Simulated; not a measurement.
Structures of Ca₃SiO: which is lowest?

Plane-wave DFT with scalar-relativistic PAW potentials, cutoff 420 eV, Γ-centred meshes chosen by cell and gap, Gaussian smearing with energies taken to zero width. Every cell was relaxed (cell and atoms) in a run of its own, within the symmetry of its start. Functional: PBE.

Relaxed structures (starts from databases or built by putting these elements on another compound's sites):
A. Imma, 10 atoms in the computed cell, a = 6.666 Å, b = 9.428 Å, c = 6.694 Å; sites (symmetry × multiplicity) Ca .2. × 8 + mm2 × 4, Si mm2 × 4, O 2/m.. × 4; start: database
B. R-3c, 10 atoms in the computed cell, a = 6.897 Å, c = 21.655 Å; sites (symmetry × multiplicity) Ca .2 × 18, Si -3. × 6, O 32 × 6; start: built
C. R3m, 5 atoms in the computed cell, a = 7.863 Å, c = 10.983 Å; sites (symmetry × multiplicity) Ca .m × 9, Si 3m × 3, O 3m × 3; start: built

Task: Rank them by energy. Could pressure change the order?

Result:
| structure | group | E − E(lowest) (meV/atom) | V (Å³/atom) | gap on mesh (eV) |
| --- | --- | --- | --- | --- |
| A | Imma | 0.0 | 21.03 | 0.13 |
| B | R-3c | 263 | 29.74 | 0.00 |
| C | R3m | 532 | 39.20 | 0.00 |

A is lowest, 263 meV/atom under B. The lowest is also the densest of these, so pressure wouldn't bring one of the others in at first order. Other structures may lie lower than all of these, and vibrations aren't counted.

Timing: 4 timed runs behind this (PBE cell relaxation; inputs of 5 to 10 atoms) needed 16 s to 3 min of wall time each, on 1 to 2 threads of various AMD EPYC, Arm Neoverse and Intel Xeon processors. Launch command of the longest: `dft run input.yaml --threads 2 --pin off --max-ram 5120MiB --backend cpu --events-out ev --progress --plain --runs-dir out`. The hosts were shared with other jobs. The program was a development build.
